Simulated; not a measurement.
**LaH₂: reading a single point**

```xyz
3
Lattice="0.0000 2.8628 2.8628 2.8628 0.0000 2.8628 2.8628 2.8628 0.0000" Properties=species:S:1:pos:R:3 pbc="T T T"
H     1.4314    1.4314    1.4314
H     4.2941    4.2941    4.2941
La    0.0000    0.0000    0.0000
```

Method: PBE, no spin polarisation; PAW, plane waves to 420 eV, 10×10×10 Γ-centred mesh, fermi-dirac occupations (width 0.1 eV), atoms fixed.

(1) Which element gives electrons and which takes them?

(2) Is it stable against the elements?

(3) Is the cell too large or too small?

(4) What do density and ELF say about some of the short contacts?

(5) Is there a gap?

Origin: a database entry at a rescaled volume. Caveats: f levels without a U or exact exchange are poorly placed.

Results:

(1) Bader charges in e: La +1.51, H -0.76. In the mean La gives up most and H takes most.

(2) -0.62 eV an atom against the elements' usual phases (free molecules for gases, crystals otherwise, with no correction for O₂ or N₂), so it is bound against them; other compounds may still compete. Relaxing would lower it.

(3) The pressure is -1.9 GPa (compression positive), so with the atoms held at these fractions the cell would first shrink.

(4) H–La at 2.48 Å: least valence density 0.20 e/Å³ and ELF 0.17 there. H–H at 2.86 Å: least valence density 0.07 e/Å³ and ELF 0.08 there. Both are smooth PAW fields, read partly inside the augmentation spheres.

(5) It is a metal, with about 1 states/eV a cell as the mean within 0.25 eV of the Fermi level, mostly La d (82 %).

Time and hardware: the run behind this (3 atoms in its input) took 10 s (wall time) on one thread (processor not recorded). The program was a development build.
